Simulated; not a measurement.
## Calculated electric field gradients for Rb2TaCuS4

The cell is a Materials Project structure (computed, not necessarily an observed phase), taken as it stands.

Space group Fddd:1 (No. 70); a = 5.6126, b = 13.8416, c = 24.3265 Å.

```
site  Wyckoff  site symmetry       x       y       z
  Rb      16g            ..2  0.5000  0.5000  0.8225
  Ta       8a            222  0.0000  0.0000  0.0000
  Cu       8b            222  0.5000  0.5000  0.5000
   S      32h              1  0.5082  0.3455  0.6965
```

One atom of each set is listed; the run and its k-mesh use a cell of 16 atoms with edges of 13.99, 12.48, 7.47 Å.

Computed with an electronic-structure code: DFT, r2SCAN, plane waves and PAW, scalar-relativistic, 500 eV cutoff, Γ-centred 6×6×6 k-points, Fermi–Dirac smearing 0.02 eV.

Conventions: |V_zz| ≥ |V_yy| ≥ |V_xx|, η = (V_xx − V_yy)/V_zz, C_Q = eQV_zz/h.

Rb-85: I = 5/2, Q = 276.0 mb; 181Ta: I = 7/2, Q = 3170 mb; ⁶⁵Cu: I = 3/2, Q = -204.0 mb; ³³S: I = 3/2, Q = -69.40 mb. Q values from Pyykkö, Mol. Phys. 116, 1328 (2018).

| site | atoms | first shell | V_xx, V_yy, V_zz (10²¹ V/m²) | η | C_Q (MHz) |
| --- | --- | --- | --- | --- | --- |
| Rb | 4 | 8 S at 3.52–3.74 Å | -0.085, -1.09, 1.18 | 0.86 | 7.86 |
| Ta | 2 | 4 S at 2.30 Å | 2.56, 8.46, -11.01 | 0.54 | -844 |
| Cu | 2 | 4 S at 2.35 Å | 0.34, 0.92, -1.27 | 0.46 | 6.24 |
| S | 8 | 1 Ta at 2.30 Å, 1 Cu at 2.35 Å, angle 74° | -1.45, -2.81, 4.26 | 0.32 | -7.15 |

The largest force is 0.3 eV/Å, so the atoms aren't at the calculated equilibrium and relaxing them would move these values. Without spin–orbit coupling the gradients at and beside Ta can be off by some per cent, at some sites by more. With these PAW files V_zz is typically within 2 to 3 % of all-electron values, but misses above 10 % occur on Ta.

Hardware: 1 thread of Intel Xeon Platinum 8488C (Sapphire Rapids) (x86_64; 48 cores open to the job, memory cap 2.5 GiB, no GPU), a shared host with a load of 0.4 a core. Wall time 4.9 min, CPU time 4.9 min, peak memory 2.5 GiB.
